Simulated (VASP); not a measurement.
## BaCd under changes of volume

One of the cells (39.205 Å³/atom); the others are scaled copies at fixed shape and fractional positions:

```
Ba Cd
1.0
     4.28013    0.00000    0.00000
     0.00000    4.28013    0.00000
     0.00000    0.00000    4.28013
Ba Cd
1 1
Cartesian
  0.0000 0.0000 0.0000
  2.1401 2.1401 2.1401
```

The cell comes from a database or a generator and needn't be the stable form of this composition.

```yaml
Program: VASP 6.6.1
Functional: PBE
Potentials_or_basis: VASP PAW PBE potentials, release 64 (Ba_sv, Cd)
Cutoff: 520 eV
k_mesh: 6 × 6 × 6
Occupations: fermi-dirac, width 0.05 eV
Spin: no spin polarisation
```

```csv
volume (Å³/atom),energy over the lowest point (meV/atom),pressure (GPa)
36.130,17.80,2.0
36.899,?,?
37.668,4.07,0.9
39.205,0.00,0.0
39.974,0.99,-0.4
40.742,3.72,-0.7
```

Question: What does the run at 36.899 Å³/atom give?

Answer: Energy over the lowest point 9.60 meV/atom; pressure 1.4 GPa.

Worked out: A Birch-Murnaghan fit of order 3 (a polynomial in V^(-2/3)) to the other rows has its minimum at 39.18 Å³/atom with B0 = V·E''(V) = 21 GPa and B' = 4.4. It gives 9.59 meV/atom at 36.899 Å³/atom, against the run's 9.60, and -dE/dV = 1.4 GPa, against 1.4.

Energies are extrapolated to zero smearing.

Cost: 6 timed runs behind this (PBE equation of state; inputs of 2 atoms) took 15 to 22 s of wall time each (median 20 s), on one MPI rank of Intel Xeon Platinum 8488C (Sapphire Rapids). Launch command: `mpirun -np 1 vasp_std > vasp.out`. The hosts were shared with other jobs.
